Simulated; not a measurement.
Cr₂C: zone-centre modes

Method: DFT PBE, scalar-relativistic, plane waves, PAW. Cutoff 420 eV, 18×18×12 k-points (Γ-centred), Fermi-Dirac smearing of 0.15 eV. No spin polarisation. Phonons by linear response, acoustic sum rule imposed.

Relaxed structure:
```
CELL_PARAMETERS angstrom
2.82865 0.00000 0.00000
-1.41433 2.44968 0.00000
0.00000 0.00000 4.26773
ATOMIC_POSITIONS crystal
Cr 0.66667 0.33333 0.24835
Cr 0.33333 0.66667 0.75165
C 0.00000 0.00000 0.50000
```

It was relaxed at this level from a Materials Project cell. In a metal, frequencies depend on the k mesh and the smearing, soft modes most.

Optical modes at Γ:
| frequency (THz) | degeneracy |
| --- | --- |
| 7.51 | 2 |
| 11.15 | 1 |
| 19.76 | 1 |
| 20.57 | 2 |

All 6 optical modes at Γ are real: no displacement of atoms at fixed cell lowers the energy to second order. Strains and modes at other wave vectors aren't tested by this run.

Timing: the PBE phonon run behind this took 13 min of wall time on one thread of AMD EPYC (Zen 3), with a peak memory of 1.9 GiB. The host was shared, and the program was a development build.
